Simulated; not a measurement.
**YSb: changes ranked by their effect on the pressure**

```
CELL_PARAMETERS angstrom
0.00000 3.09500 3.09500
3.09500 0.00000 3.09500
3.09500 3.09500 0.00000
ATOMIC_POSITIONS crystal
Y 0.50000 0.50000 0.50000
Sb 0.00000 0.00000 0.00000
```

Atom numbers follow the list: Y1, Sb2.

Conventional cell: a = 6.190 Å, b = 6.190 Å, c = 6.190 Å, α = 90.00°, β = 90.00°, γ = 90.00°. Y (atom 1) has 6 Sb at 3.10 Å as nearest neighbours. Around Sb (atom 2) lie 6 Y at 3.10 Å.

The cell is COD entry 1537612, as deposited and not checked against the literature; nothing was relaxed. It differs from other determinations.

Computed with DFT, PBE, all-electron LAPW, scalar-relativistic.

Settings: a Γ-centred 11×11×11 k mesh, Fermi–Dirac smearing of 0.03 eV, basis error target 1 meV/atom, no spin polarisation.

Spin–orbit coupling is off unless a change turns it on.

In this reference run the pressure is 0.4 GPa (positive in compression). Each change below is made alone, on the same k mesh, with fractional coordinates held unless an atom is moved; x, y and z are the Cartesian axes.

Task: Order the changes by the shift of the pressure, most negative first.
A. no relativity
B. volume scaled by 1.025
C. functional pbesol
D. functional lda
E. atom 2 (Sb) moved by (0.0000, 0.0000, 0.1200) Å
F. volume scaled by 0.975

Result: D (-4.3 GPa), C (-2.6 GPa), B (-1.4 GPa), E (+0.3 GPa), A (+0.9 GPa), F (+1.6 GPa).

Timing: 7 timed runs behind this (inputs of 2 atoms) took 10 to 49 s of wall time each (median 20 s), on one thread of Arm Neoverse V1 or Arm Neoverse V2. Launch command: `dft run input.yaml --threads 1 --pin off --max-ram 2048MiB --backend cpu --events-out ev --progress --plain --runs-dir out`. The hosts were shared, so the times are rough. The program was a development build.
